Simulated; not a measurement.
Crystal: CuCl2.

```xyz
3
Lattice="-2.2549 2.2549 6.8599 2.2549 -2.2549 6.8599 2.2549 2.2549 -6.8599" Properties=species:S:1:pos:R:3 pbc="T T T"
Cu    0.0000    0.0000    0.0000
Cl    2.2549    0.0000    0.0000
Cl    0.0000    2.2549    0.0000
```

Measurements of this composition are mostly on another form, of space group No. 12.

* Program: an electronic-structure code
* Task: relaxation of cell and atoms
* Functional: r2SCAN
* Dispersion: D3(BJ)
* Potentials or basis: built-in PAW
* Cutoff: 500 eV (not typed: the program's choice for these potentials)
* k mesh: 8 × 8 × 8
* Occupations: fermi-dirac, width 0.05 eV
* Spin: no spin polarisation

At the start: volume 46.50 Å³/atom.

Q: Where does the relaxation end?

A: It ends after 15 steps and the volume is 24.29 Å³/atom (-47.8 %); space group I4/mmm (No. 139, to 0.05 Å).

The path:
| step | energy change (eV) | largest force (eV/Å) | volume (Å³) |
| --- | --- | --- | --- |
| 1 | 0.0000 | 0.0000 | 139.51 |
| 2 | -0.0027 | 0.0000 | 138.17 |
| 3 | -0.0050 | 0.0000 | 135.46 |
| 4 | -0.0117 | 0.0000 | 129.58 |
| 5 | -0.0143 | 0.0000 | 126.37 |
| 6 | -0.0217 | 0.0000 | 118.88 |
| 7 | -0.0321 | 0.0000 | 111.71 |
| 8 | -0.0491 | 0.0000 | 104.93 |
| 9 | -0.0796 | 0.0000 | 99.24 |
| 10 | -0.1117 | 0.0000 | 92.44 |
| 11 | -0.1525 | 0.0000 | 85.90 |
| 12 | -0.1974 | 0.0000 | 79.29 |
| 13 | -0.2265 | 0.0000 | 73.00 |
| 14 | -0.2268 | 0.0000 | 72.88 |
| 15 | -0.2245 | 0.0000 | 72.88 |

Final structure:
```
Cu Cl
1.0
    -2.23998    2.23998    3.63142
     2.23998   -2.23998    3.63142
     2.23998    2.23998   -3.63142
Cu Cl
1 2
Direct
  0.00000 0.00000 0.00000
  0.00000 0.50000 0.50000
  0.50000 0.00000 0.50000
```

Caveat: the volume moved by over 15 %; the plane-wave basis is chosen anew once the cell has moved, so the energies of steps on either side of that aren't comparable; an odd number of electrons without spin polarisation forces a metal; a magnetic or distorted state may lie lower; the run has no spin polarisation; pairwise dispersion overbinds metals, which lowers pressure and volume; the PAW data sets come from PBE, with cores solved anew for the run's functional, which leaves a small shift of forces and pressure; the dispersion damping was fitted for another functional or another form of the correction.

Timing: the r2SCAN+D3(BJ) cell relaxation behind this (3 atoms in its input) took 6.1 min (wall time) on 2 threads of AMD EPYC 7R43 (Zen 3), with a peak memory of 1.6 GiB. The command was `dft run input.yaml --threads 2 --pin off --max-ram 5632MiB --backend cpu --events-out ev --progress --plain --runs-dir out`. The host was shared, so the time is rough. The program was a development build.
